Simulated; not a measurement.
# CuO (Tenorite) (Cc): notebook, part 2 of 2

Earlier steps stand in the parts before.

## 3. Band structure, r2SCAN

Contents of input.yaml:

```yaml
crystal:
  lattice:
    - [2.34465, -1.7134, 0.0]
    - [2.34465, 1.7134, 0.0]
    - [-0.8605543552, 0.0, 5.0594363927]
  atoms:
    - { symbol: Cu, position: [0.4968, 0.0032, 0.5] }
    - { symbol: Cu, position: [0.0032, 0.4968, 0.0] }
    - { symbol: O, position: [0.4056, 0.5714, 0.7537] }
    - { symbol: O, position: [0.5714, 0.4056, 0.2537] }
hamiltonian:
  xc: r2scan
  pseudopotentials: { kind: paw }
kpoints:
  mp_grid: { grid: [10, 10, 5] }
  band_path:
    path:
      - [[0.0, 0.0, 0.0], [-0.5, -0.5, 0.0], [-0.5249462874, -0.5249462874, 0.3256415493], [-0.5, -0.5, 0.5], [-0.6336780905, -0.3663219095, 0.5]]
      - [[-0.3663219095, 0.3663219095, 0.5], [0.0, 0.0, 0.5], [-0.4750537126, -0.4750537126, 0.6743584507]]
      - [[-0.5, -0.5, 0.0], [-0.6126314136, -0.3873685864, 0.0]]
      - [[-0.3873685864, 0.3873685864, 0.0], [0.0, 0.0, 0.0], [-0.5, 0.0, 0.0]]
      - [[-0.5, 0.0, 0.5], [0.0, 0.0, 0.0]]
    npoints: 14
scf:
  occupations: { method: fermi_dirac, width: 0.05 }
  n_extra_bands: 10
output:
  forces: true
  stress: true
  eigenvalues: true
  fatbands: true
```

Potentials or basis: built-in PAW.

On the command line:

```sh
$ dft run input.yaml --threads 2 --pin off --max-ram 5632MiB --backend cpu --events-out ev --progress --plain --runs-dir out
```

Log:

```text
Warning: RAYON_NUM_THREADS=2 ignored (pool sized by the plan → 2); use --threads N
scf.n_extra_bands = 10 over 25 filled bands (N_el = 50.0): the run solves 35 bands
Engine: dft, aarch64-unknown-linux-gnu
Pseudopotentials: kind: paw
Pseudopotential: Cu, paw, valence charge 19, recommended cutoff 500 eV (meta_gga), Cu.paw
Pseudopotential: O, paw, valence charge 6, recommended cutoff 500 eV (meta_gga), O.paw
Functional definition: r2SCAN
  parameter k0 = 0.174
  parameter k1 = 0.065
  parameter a1 = 4.9479
  exchange = r2scan_x(k0 = k0, k1 = k1, a1 = a1)
  correlation = r2scan_c
Crystal: 4 atoms, lattice volume = 40.651 Å³
Basis set: ecut = 500 eV, 1035 PW (Γ), exchange–correlation on 96×96×160 points (64 copies of the dense FFT grid, shifted against one another)
Bands: 35, of which v1, the nominal top of the filled ones, is band 25 counted from 1 (24 counted from 0)
Symmetry: 2 space group operations
Space group: Cc (ITA 9), of the structure as read, at distance tolerance 3.4e-5 Å
k-points: 141 of 500 (time reversal used)
Non-local potential: Cu, projectors of the file, l = 0: 3, l = 1: 2, l = 2: 3, l = 3: 1
Non-local potential: O, projectors of the file, l = 0: 2, l = 1: 2, l = 2: 1
PAW form: soft (Blöchl's): semilocal exchange-correlation on the pseudo side does not see the compensation charge
PAW frozen core: Cu, regenerated for the run's functional (the file was generated under x = pbe(κ = 0.804, μ = 0.2195149727645171), c = pbe(β = 0.06672455060314922))
PAW frozen core: O, regenerated for the run's functional (the file was generated under x = pbe(κ = 0.804, μ = 0.2195149727645171), c = pbe(β = 0.06672455060314922))
PAW one-centre angular grid: Cu, 590 points (default); XC on 160 Gauss nodes
PAW one-centre angular grid: O, 302 points (default); XC on 160 Gauss nodes
Initial density: superposition of atomic densities (neutral atoms: chi_scale 0, normalization atom), corrected by the library's trained network
Initial wavefunctions: pseudopotential atomic-orbital guess
Functional: x = r2scan, c = r2scan; τ floored in thin density (d = 2e-4 eV/Å³)
SCF iter   1: F=—  HF=-14397.128120 eV  |F-HF|=—  |Δ(HF+E_count)|=         —  Δρ=2.45e-2  dr2=1.25e-1  dr2_τ=8.23e-2  ethr=1.77e-3  ⟨swp⟩=5.4  Hψ=18635  notcnv=0  defer=66
preconditioner: auto → Kerker (q_TF=auto, 2.824 Å⁻¹)  [metal: Δε(μ)=0.009 eV  Ē_g=16.758 eV  σ=0.050 eV  W_gap=0.04  n_scr=20 (ndim 8)  ℏωp=34.0 eV  f_vac=0.000  D(μ)=2.27/eV (n_scr^D=22)]
SCF iter   2: F=—  HF=-14397.143506 eV  |F-HF|=—  |Δ(HF+E_count)|=   1.54e-2  Δρ=9.18e-3  dr2=2.87e-2  dr2_τ=2.22e-3  ethr=2.50e-4  ⟨swp⟩=2.4  Hψ=9373  notcnv=0  defer=457
SCF iter   3: F=—  HF=-14397.135889 eV  |F-HF|=—  |Δ(HF+E_count)|=   7.62e-3  Δρ=8.03e-3  dr2=1.49e-2  dr2_τ=8.24e-4  ethr=5.75e-5  ⟨swp⟩=2.2  Hψ=7590  notcnv=0  defer=457
SCF iter   4: F=—  HF=-14397.134075 eV  |F-HF|=—  |Δ(HF+E_count)|=   1.81e-3  Δρ=3.60e-3  dr2=3.67e-3  dr2_τ=1.13e-4  ethr=2.98e-5  ⟨swp⟩=1.0  Hψ=4487  notcnv=0  defer=457
SCF iter   5: F=—  HF=-14397.133382 eV  |F-HF|=—  |Δ(HF+E_count)|=   6.93e-4  Δρ=8.39e-4  dr2=3.07e-4  dr2_τ=1.32e-5  ethr=7.35e-6  ⟨swp⟩=2.4  Hψ=6808  notcnv=0  defer=457
SCF iter   6: F=—  HF=-14397.133413 eV  |F-HF|=—  |Δ(HF+E_count)|=   3.06e-5  Δρ=2.41e-4  dr2=2.98e-5  dr2_τ=7.89e-7  ethr=6.14e-7  ⟨swp⟩=2.6  Hψ=7368  notcnv=0  defer=457
SCF iter   7: F=—  HF=-14397.133412 eV  |F-HF|=—  |Δ(HF+E_count)|=   7.55e-7  Δρ=1.02e-4  dr2=3.03e-6  dr2_τ=1.36e-7  ethr=5.96e-8  ⟨swp⟩=2.4  Hψ=6608  notcnv=0  defer=457
SCF iter   8: F=—  HF=-14397.133413 eV  |F-HF|=—  |Δ(HF+E_count)|=   2.80e-7  Δρ=2.61e-5  dr2=2.83e-7  dr2_τ=6.78e-9  ethr=6.06e-9  ⟨swp⟩=1.0  Hψ=4479  notcnv=0  defer=457
SCF iter   9: F=-14397.133413 eV  HF=-14397.133413 eV  |F-HF|=9.91e-10  |Δ(HF+E_count)|=   1.31e-8  Δρ=6.84e-6  dr2=1.17e-8  dr2_τ=6.47e-10  ethr=2.00e-10  ⟨swp⟩=8.0  Hψ=21086  notcnv=0
SCF 1 converged in 9 iterations: F = -14397.133413 eV  dr2 = 1.17e-8
NSCF: frozen V_eff on 145 k-points
SCF converged after 9 iterations
Free energy (F): -14397.133413 eV
Harris-Foulkes:  -14397.133413 eV  (|F-HF|=9.91e-10)
Internal energy: -14397.115021 eV  (E = F + TS)
E sigma→0 (E₀):  -14397.124217 eV
Entropy (-TS):   -0.018392 eV (-4.598 meV/atom)
Fermi energy:    12.001056 eV
--- Per-component energies (eV) ---
  E_band       = -921.142275
  E_kinetic    = 944.060887
  E_local      = -9696.794619  (includes V_loc(G=0)·N_el)
  E_nonlocal   = 889.355016
  E_hartree    = 4209.476835
  E_xc         = -311.481175
  E_vxc        = -455.190096  (∫ρ·V_xc dr)
  E_paw        = -3674.230850  (= ΣΔE_a)
  E_vpaw       = -1051.865081  (= ΣTr[D̂ρ^β])
  E_aug_tail   = 0.002360  (compensation charges beyond the density's cutoff)
  E_vtau       = 30.329064  (kinetic-family band-sum trace: ∫τ·v_τ [+ j·A + Jᵃ·Aᵃ] dr)
  E_ewald      = -6756.837377
  E_core_change = -0.666098  (= ΣΔE_core)
  E_smearing   = -0.018392  (= −TS)
  E_closure    = -0.000000  (closes the sum)
  Σ components = -14397.133413   (vs F -14397.133413, Δ=0.00e0)
--- Forces (eV/Å), atoms counted from 1 ---
  atom   1  Cu    -0.61008063    -0.33041587     0.24010409
  atom   2  Cu    -0.61008063     0.33041587     0.24010409
  atom   3  O      0.61007486    -0.33180903    -0.24009408
  atom   4  O      0.61007486     0.33180903    -0.24009408
  max |Σ_I F_I| component: 2.00e-5 eV/Å
--- Stress (GPa, compression-positive) ---
       -1.762105       0.000000      -1.151248
        0.000000       0.262505       0.000000
       -1.151247       0.000000      -2.434765
  P = ⅓ Tr σ = -1.3115 GPa (-13.115 kbar)
--- Band table (eV; the first three rows and the last of 141) ---
  k-point 0: bands = ["-104.5108", "-104.5102", "-60.4830", "-60.4825", "-60.4653", "-60.4562", "-60.0618", "-60.0613", "-9.1097", "-7.8315", "3.6021", "6.2359", "6.5867", "8.4007", "8.5203", "8.5268", "8.8061", "9.0383", "9.1096", "9.2729", "9.5006", "9.5887", "9.6892", "10.1287", "12.1902", "12.9399", "13.9969", "18.5022", "20.6636", "25.9592", "28.2727", "29.0140", "29.3848", "29.7143", "30.8393"]
  k-point 1: bands = ["-104.5107", "-104.5102", "-60.4829", "-60.4825", "-60.4645", "-60.4571", "-60.0617", "-60.0613", "-9.0050", "-7.9757", "3.9753", "6.3236", "6.6103", "7.7669", "8.1540", "8.2574", "8.8806", "9.0134", "9.2626", "9.3416", "9.5381", "9.7218", "9.9922", "10.0427", "12.1590", "12.7903", "14.5361", "17.8962", "21.5363", "25.9752", "27.7836", "27.8356", "29.5741", "29.9539", "31.2789"]
  k-point 2: bands = ["-104.5106", "-104.5104", "-60.4828", "-60.4826", "-60.4622", "-60.4594", "-60.0616", "-60.0615", "-8.7166", "-8.3263", "4.9820", "6.2814", "6.5505", "6.8080", "7.7538", "7.7833", "9.0379", "9.1050", "9.3720", "9.3883", "9.5057", "9.6896", "10.2194", "10.3456", "12.1532", "12.4311", "15.6655", "16.8410", "23.2776", "25.2132", "26.7943", "27.1708", "29.7609", "30.0235", "31.1669"]
  k-point 140: bands = ["-104.5093", "-104.5092", "-60.4964", "-60.4953", "-60.4601", "-60.4585", "-60.0699", "-60.0691", "-7.7656", "-7.6555", "4.9170", "5.4210", "6.0828", "6.1860", "6.5958", "6.9733", "8.9866", "9.2647", "9.4834", "9.4955", "10.0831", "10.0943", "10.4914", "10.6131", "11.3222", "11.9940", "17.0217", "18.2044", "21.1724", "21.9209", "25.4021", "25.5510", "28.4227", "28.6152", "28.8996"]
```

Run time: 39 s. Hardware: 2 threads of Arm Neoverse V1, shared host; peak memory 0.51 GiB.

What came out:

```yaml
Free_energy: -14397.1334 eV
Pressure: -1.3 GPa
Largest_force: 0.735 eV/Å
Band_gap_on_the_k_mesh: none (metal or under the smearing width)
```

Forces in eV/Å, atoms in the order of the input:
```
Cu  -0.610 -0.330  0.240
Cu  -0.610  0.330  0.240
O    0.610 -0.332 -0.240
O    0.610  0.332 -0.240
```

Stress tensor (GPa, compression positive):
```
-1.76  0.00 -1.15
 0.00  0.26  0.00
-1.15  0.00 -2.43
```

Levels at the corners of the path, in eV from the Fermi level:
```tsv
point	band 22	band 23	band 24	band 25	band 26	band 27	band 28	band 29
Γ	-2.41	-2.31	-1.87	0.19	0.94	2.00	6.50	8.66
Y	-2.28	-1.68	-1.39	-0.76	1.10	3.72	7.51	9.00
F	-2.02	-1.50	-1.43	-0.69	0.22	4.61	6.56	9.19
L	-1.84	-1.47	-1.47	-0.38	-0.38	5.59	5.59	9.55
I	-1.99	-1.65	-1.65	-0.28	-0.28	6.26	6.26	9.65
I1	-1.99	-1.65	-1.65	-0.28	-0.28	6.26	6.26	9.65
Z	-2.43	-1.66	-1.66	0.26	0.26	4.26	4.26	12.26
F1	-2.02	-1.50	-1.43	-0.69	0.22	4.61	6.56	9.19
Y	-2.28	-1.68	-1.39	-0.76	1.10	3.72	7.51	9.00
X1	-2.22	-1.55	-1.46	-1.33	0.92	5.24	7.62	8.18
X	-2.22	-1.55	-1.46	-1.33	0.92	5.24	7.62	8.18
Γ	-2.41	-2.31	-1.87	0.19	0.94	2.00	6.50	8.66
N	-1.79	-1.66	-1.56	-0.02	0.30	5.28	6.79	7.41
M	-2.35	-1.86	-1.77	-0.13	0.74	5.53	6.98	8.61
Γ	-2.41	-2.31	-1.87	0.19	0.94	2.00	6.50	8.66
```

Caveat: the run has no spin polarisation; semilocal functionals often make such compounds metallic where correlation or magnetic order opens a gap, which also shifts bond lengths; the PAW data sets come from PBE, with cores solved anew for the run's functional, which leaves a small shift of forces and pressure. With open d or f shells a metallic result of r2SCAN can be an artefact of self-interaction; +U or a hybrid may open a gap.
